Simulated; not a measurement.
Band structure of NbN

```
CELL_PARAMETERS angstrom
2.96700 0.00000 0.00000
-1.48350 2.56950 0.00000
0.00000 0.00000 5.53800
ATOMIC_POSITIONS crystal
Nb 0.33333 0.66667 0.25000
Nb 0.66667 0.33333 0.75000
N 0.00000 0.00000 0.00000
N 0.00000 0.00000 0.50000
```

Atom numbers follow the list: Nb1, Nb2, N3, N4.

The cell comes from COD entry 1539168, which wasn't checked; take it as a given geometry.

The calculation used an electronic-structure code, DFT, PBE, all-electron LAPW, scalar-relativistic.

Sampling and basis: a Γ-centred 14×14×7 k mesh, Fermi–Dirac smearing of 0.05 eV, basis error target 0.5 meV/atom, no spin polarisation.

Points in fractions of the reciprocal vectors of this cell: Γ (0, 0, 0), M (0.5, 0, 0), K (0.333, 0.333, 0), A (0, 0, 0.5), L (0.5, 0, 0.5), H (0.333, 0.333, 0.5). The path joins them by straight lines in the order Γ–M–K–Γ–A–L–H–A–L; legs that retrace an earlier one aren't tabulated. Energies are in eV from the Fermi level.

Task: Is there a gap?

Result: none: bands cross the Fermi level, a metal.

Task: List the levels between -20 and 2.5 eV at the symmetry points.

Result: 
Γ: -17.46, -14.94, -8.84, -5.24 (×2), -4.14 (×2), -2.92, -2.79, -1.09 (×2), 0.31 (×2), 0.61
M: -15.93, -15.54, -8.61, -7.22, -6.50, -6.23, -4.01, -3.65, -3.56, 0.57, 1.36, 1.80
K: -16.00, -15.27, -6.89 (×2), -6.72, -6.44 (×2), -5.06, -0.84 (×2), 1.91, 2.10 (×2)
A: -16.34 (×2), -6.69 (×2), -4.92 (×4), -0.07 (×2), 0.64 (×4)
L: -15.79 (×2), -7.16 (×2), -6.68 (×2), -5.13 (×2), -1.35 (×2)
H: -15.62 (×2), -7.96 (×2), -6.11 (×2), -4.98 (×2), -0.68 (×2), 1.69 (×2)

Time and hardware: a run of the calculation behind this (4 atoms in its input) took 1.7 min on one thread of Arm Neoverse V1, with a peak memory of 0.77 GiB. Command: `dft run input.yaml --threads 1 --pin off --max-ram 4096MiB --backend cpu --events-out ev --progress --plain --runs-dir out`. The host was shared with other jobs. The program was a development build.
